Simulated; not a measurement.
NbIr, DFT, LDA, all-electron PAW with datasets made for the crystal, scalar-relativistic, run on 1 thread of AMD EPYC 9R45 96-Core Processor (Zen 5) on a shared host.

The cell comes from COD entry 2310164, which wasn't checked; take it as a given geometry. The listed cell was then made from it by scaling, straining or moving an atom.

Command: `dft run input.yaml --threads 1 --pin off --max-ram 3072MiB --backend cpu --events-out ev --progress --plain --runs-dir out`

```yaml
crystal:
  lattice:
    - [2.8854779821, 0.0, 0.0]
    - [0.0, 2.8854779821, 0.0]
    - [0.0, 0.0, 3.913834777]
  atoms:
    - { symbol: Nb, position: [0.5, 0.5, 0.5] }
    - { symbol: Ir, position: [0.0, 0.0, 0.0] }
kpoints:
  mp_grid: { grid: [14, 14, 11] }
scf:
  occupations: { method: fermi_dirac, width: 0.08 }
hamiltonian:
  xc: lda
  pseudopotentials: { kind: all_electron, datasets: crystal }
output:
  forces: true
  stress: true
  eigenvalues: true
  efg: { contact_densities: true }
```

**Question.** How large is the problem that the program sets up?

**Answer.** 216 irreducible k-points, 311 plane waves at Γ, 21 bands.

**Question.** Estimate the wall time and the peak memory.

**Answer.** 16 s of wall time for 10 SCF iterations, with a peak of 0.81 GiB. Times on shared machines scatter by tens of per cent.

**Question.** And the same cell and mesh by PAW (frozen-core files), asked for forces, stress, eigenvalues, efg, write_density, write_potential, elf, on the same hardware?

**Answer.** 4.6 s, peak memory 0.5 GiB.
